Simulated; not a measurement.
# Deforming Ba2N

```yaml
crystal:
  lattice:
    - [1.99540, 1.15204, 7.35967]
    - [-1.99540, 1.15204, 7.35967]
    - [0.00000, -2.30409, 7.35967]
  atoms:
    - { symbol: Ba, position: [0.26690, 0.26690, 0.26690] }
    - { symbol: Ba, position: [0.73310, 0.73310, 0.73310] }
    - { symbol: N, position: [0.00000, 0.00000, 0.00000] }
```

Atom numbers follow the list: Ba1, Ba2, N3.

The cell is COD entry 1535917, as deposited and not checked against the literature; nothing was relaxed.

Spin–orbit coupling is left out, though it moves levels of the heavy atoms by tenths of an eV or more.

These are results of DFT, LDA, all-electron LAPW, scalar-relativistic, not measurements.

Numerical set-up: a Γ-centred 9×9×9 k mesh, Fermi–Dirac smearing of 0.02 eV, basis error target 1 meV/atom, no spin polarisation.

The unchanged cell is at -1.91 GPa.

In a metal, stresses and small energies carry noise from the k mesh.

x, y and z are the Cartesian axes of the cell as listed; fractional coordinates follow a strain, and an engineering shear is twice the off-diagonal strain component.

**Question.** With this change (equal xy, yz and zx engineering shear strains of -2 %), what becomes of the energy and stress and forces?

**Answer.** Energy change +1 meV/atom; stress change (xx, yy, zz, yz, xz, xy) -0.06, 0.13, 0.03, 0.25, 0.15, 0.20 GPa, compression positive; change of the force on Ba1 (-0.028, -0.048, -0.008) eV/Å.

With equal xy, yz and zx engineering shear strains of -1 %: energy change under 1 meV/atom; stress change (xx, yy, zz, yz, xz, xy) -0.04, 0.06, 0.01, 0.12, 0.07, 0.10 GPa, compression positive; change of the force on Ba1 (-0.014, -0.023, -0.002) eV/Å.

**Question.** With this change (equal xy, yz and zx engineering shear strains of +1 %), what becomes of the energy and stress and forces?

**Answer.** Energy change under 1 meV/atom; stress change (xx, yy, zz, yz, xz, xy) 0.06, -0.04, 0.01, -0.12, -0.08, -0.09 GPa, compression positive; change of the force on Ba1 (0.014, 0.023, -0.002) eV/Å.

With equal xy, yz and zx engineering shear strains of +2 %: energy change +1 meV/atom; stress change (xx, yy, zz, yz, xz, xy) 0.13, -0.06, 0.03, -0.25, -0.16, -0.19 GPa, compression positive; change of the force on Ba1 (0.029, 0.044, -0.008) eV/Å.

Time and hardware: 5 timed runs behind this (inputs of 3 atoms) took 70 s to 4.6 min of wall time each (median 4.4 min), on one thread of Arm Neoverse V1 or Arm Neoverse V2. Launch command: `dft run input.yaml --threads 1 --pin off --max-ram 4096MiB --backend cpu --events-out ev --progress --plain --runs-dir out`. The hosts were shared, so the times are rough. The program was a development build.
